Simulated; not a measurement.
**CaCd under compression and expansion**

```
CELL_PARAMETERS angstrom
3.80926 0.00000 0.00000
0.00000 3.80926 0.00000
0.00000 0.00000 3.80926
ATOMIC_POSITIONS crystal
Ca 0.00000 0.00000 0.00000
Cd 0.50000 0.50000 0.50000
```

The conventional cell has a = 3.809 Å, b = 3.809 Å, c = 3.809 Å, α = 90.00°, β = 90.00°, γ = 90.00°. Ca (atom 1) is surrounded by 8 Cd at 3.30 Å. Cd (atom 2) is surrounded by 8 Ca at 3.30 Å.

Structure from Materials Project entry mp-1073 (possibly hypothetical), not relaxed further.

Methods: DFT, PBEsol, all-electron LAPW, scalar-relativistic; DFT, PBEsol, PAW with the program's default frozen-core files, scalar-relativistic.

For LAPW: a Γ-centred 10×10×10 k mesh, Fermi–Dirac smearing of 0.05 eV, basis error target 0.5 meV/atom, no spin polarisation. PAW takes a cutoff of 420 eV at this cell (files made with PBE, cores remade for this functional). The runs share mesh, smearing and spin set-up. Plane-wave (PAW) pressures include the program's estimate of the Pulay term.

The cell above is scaled evenly, with fractional coordinates and shape held.

```tsv
V/V(cell)	V (Å³/atom)	P, LAPW (GPa)	P, PAW (GPa)	free energy over the lowest listed, PAW (meV/atom)
0.9600	26.532	0.37	0.37	0.0
0.9800	27.084	-0.38	-0.37	0.0
1.0000	27.637	-1.04	-1.03	2.5
1.0200	28.190	-1.63	-1.62	7.1
1.0400	28.743	-2.15	-2.14	13.6
```

**Question.** What do Birch–Murnaghan fits to the pressures give?

**Answer.** LAPW: V0 = 26.80 Å³/atom, B0 = 36 GPa, B0′ = 4.7; PAW: V0 = 26.80 Å³/atom, B0 = 36 GPa, B0′ = 4.7.

PAW's V0 lies 0.02 % from the all-electron value and its B0 -0.1 %. Symmetry fixes shape and coordinates here, so this is the relaxed modulus.

Time and hardware: 10 timed runs behind this (inputs of 2 atoms) needed 3.9 to 15 s of wall time each (median 9.6 s), on one thread (processor not recorded). The program was a development build.
